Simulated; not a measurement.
## Relaxing Si$_{18}$C$_{19}$

Level of theory: DFT PBE, scalar-relativistic, plane waves, PAW. Settings: 420 eV cutoff, 2×2×2 k-mesh, shifted by half a step, Gaussian smearing of 0.01 eV, no spin polarisation.

What was changed: C interstitial, charge +2, atoms relaxed at the host's cell.

In a supercell of 37 atoms the defect feels its periodic images.

Spin polarisation was left out.

Command:

```bash
dft run input.yaml --threads 4 --pin off --max-ram 10240MiB --backend cpu --events-out ev --progress --plain --runs-dir out
```

Input:

```yaml
crystal:
  lattice:
    - [0.0, 5.3553911397, 5.0742922929]
    - [-4.6379047741, -2.6776955698, 5.0742922929]
    - [4.6379047741, -2.6776955698, 5.0742922929]
  atoms:
    - { symbol: Si, position: [0.3940877513, 0.7176208569, 0.384763547] }
    - { symbol: Si, position: [0.7265277079, 0.7142186797, 0.0514904097] }
    - { symbol: Si, position: [0.3924577828, 0.3850562304, 0.7180696453] }
    - { symbol: Si, position: [0.3906649779, 0.0500722701, 0.0514965026] }
    - { symbol: Si, position: [0.706970019, 0.400973927, 0.413180094] }
    - { symbol: Si, position: [0.0615156481, 0.7160028951, 0.7180690403] }
    - { symbol: Si, position: [0.0752659884, 0.3988283655, 0.0256877365] }
    - { symbol: Si, position: [0.7243428192, 0.0478836115, 0.7118601834] }
    - { symbol: Si, position: [0.0774415251, 0.0304973941, 0.4131872397] }
    - { symbol: Si, position: [0.4494190915, 0.7729655557, 0.7736533469] }
    - { symbol: Si, position: [0.78245782, 0.7775264474, 0.4376592338] }
    - { symbol: Si, position: [0.4502561004, 0.4379020716, 0.1070015725] }
    - { symbol: Si, position: [0.4539801669, 0.1060006912, 0.4376604194] }
    - { symbol: Si, position: [0.7814976388, 0.4407160339, 0.7732975364] }
    - { symbol: Si, position: [0.1142717798, 0.779767719, 0.1029304509] }
    - { symbol: Si, position: [0.1142929107, 0.4378354441, 0.439635809] }
    - { symbol: Si, position: [0.7759969031, 0.0959637358, 0.0712468926] }
    - { symbol: Si, position: [0.1175830249, 0.1032771715, 0.7753293827] }
    - { symbol: C, position: [0.5198868611, 0.8434293975, 0.5096688106] }
    - { symbol: C, position: [0.8512038, 0.8439994223, 0.1658776567] }
    - { symbol: C, position: [0.5185347437, 0.509540042, 0.84379363] }
    - { symbol: C, position: [0.5181747206, 0.174839908, 0.1734723231] }
    - { symbol: C, position: [0.8512768591, 0.5190265681, 0.5141443401] }
    - { symbol: C, position: [0.1874947552, 0.8423342775, 0.8464314033] }
    - { symbol: C, position: [0.1846187616, 0.5081689552, 0.1754198589] }
    - { symbol: C, position: [0.8485299664, 0.1738893383, 0.8255159902] }
    - { symbol: C, position: [0.1954821194, 0.1748187337, 0.5141490818] }
    - { symbol: C, position: [0.2411707218, 0.5647116235, 0.5641417749] }
    - { symbol: C, position: [0.575008264, 0.5623881375, 0.2340098429] }
    - { symbol: C, position: [0.2434502013, 0.2288648464, 0.8991706034] }
    - { symbol: C, position: [0.2399982864, 0.8938413208, 0.2399142321] }
    - { symbol: C, position: [0.5673178248, 0.2304555285, 0.5701436017] }
    - { symbol: C, position: [0.9066224866, 0.5686627129, 0.8940578622] }
    - { symbol: C, position: [0.9031479997, 0.2181958798, 0.3250059256] }
    - { symbol: C, position: [0.5738176149, 0.8973685442, 0.9002972758] }
    - { symbol: C, position: [0.9069134395, 0.8908569938, 0.5701463679] }
    - { symbol: C, position: [-0.089907903, 0.2378341287, 0.1466393157] }
  host:
    lattice:
      - [3.0919365161, 0.0, 0.0]
      - [-1.545968258, 2.6776955698, 0.0]
      - [0.0, 0.0, 5.0742922929]
    atoms:
      - { symbol: Si, position: [0.3333333333, 0.6666666667, 0.4995817072] }
      - { symbol: Si, position: [0.6666666667, 0.3333333333, 0.9995817072] }
      - { symbol: C, position: [0.3333333333, 0.6666666667, 0.8754182928] }
      - { symbol: C, position: [0.6666666667, 0.3333333333, 0.3754182928] }
total_charge: 2
basis:
  ecutwfc: 420
  xc_grid: 2
kpoints:
  mp_grid: { grid: [2, 2, 2], shift: [0.5, 0.5, 0.5] }
hamiltonian:
  xc: pbe
scf:
  occupations: { method: gaussian, width: 0.01 }
output:
  forces: true
  stress: false
  eigenvalues: true
  charged_corrections:
    defect_position: [0.05555556, 0.05555556, 0.05555556]
    epsilon: [[10.2148, 0.0, 0.0], [0.0, 10.2148, 0.0], [0.0, 0.0, 11.3838]]
  write_density: true
  write_potential: true
  elf: true
  volumetric_format: npy
relax:
  adjacent_minimum: "off"
  f_tol: 0.025
  max_steps: 45
```

F is the free energy.

At step 3 the energy rises: a step can overshoot before the optimiser corrects it.

Steps:

```tsv
step	F − F(1) (eV)	largest force component (eV/Å)
1	0.0000	1.873
2	-0.3028	0.851
3	-0.2136	1.233
4	-0.4078	0.139
5	-0.4093	0.017
6	-0.4093	0.017
```

Relaxed structure:

```
CELL_PARAMETERS angstrom
0.00000 5.35539 5.07429
-4.63790 -2.67770 5.07429
4.63790 -2.67770 5.07429
ATOMIC_POSITIONS crystal
Si 0.39445 0.71780 0.38467
Si 0.72635 0.71486 0.05100
Si 0.39197 0.38506 0.71867
Si 0.39147 0.04972 0.05103
Si 0.70149 0.40575 0.41458
Si 0.06170 0.71534 0.71869
Si 0.07844 0.40182 0.02521
Si 0.72420 0.04757 0.71246
Si 0.08238 0.02483 0.41463
Si 0.44961 0.77297 0.77299
Si 0.78229 0.77709 0.43685
Si 0.45052 0.43903 0.10587
Si 0.45375 0.10566 0.43683
Si 0.78123 0.44008 0.77271
Si 0.11567 0.77390 0.10588
Si 0.11634 0.43970 0.43937
Si 0.76719 0.09057 0.07408
Si 0.11672 0.10458 0.77274
C 0.52020 0.84357 0.50913
C 0.85283 0.84179 0.17312
C 0.51894 0.50945 0.84298
C 0.51842 0.17619 0.17313
C 0.85278 0.51736 0.51243
C 0.18609 0.84229 0.84301
C 0.18578 0.50916 0.17533
C 0.85214 0.17550 0.82407
C 0.19401 0.17614 0.51245
C 0.24145 0.56480 0.56457
C 0.57476 0.56353 0.23301
C 0.24317 0.22931 0.89573
C 0.24015 0.89812 0.23304
C 0.56792 0.23012 0.56903
C 0.90595 0.56655 0.89570
C 0.89912 0.22241 0.33021
C 0.57426 0.89763 0.89989
C 0.90674 0.89126 0.56906
C 0.91131 0.23482 0.15405
```

The run converged. The run took 39 s on 4 threads of Arm Neoverse V2, with other jobs on the host, peak memory 1 GiB.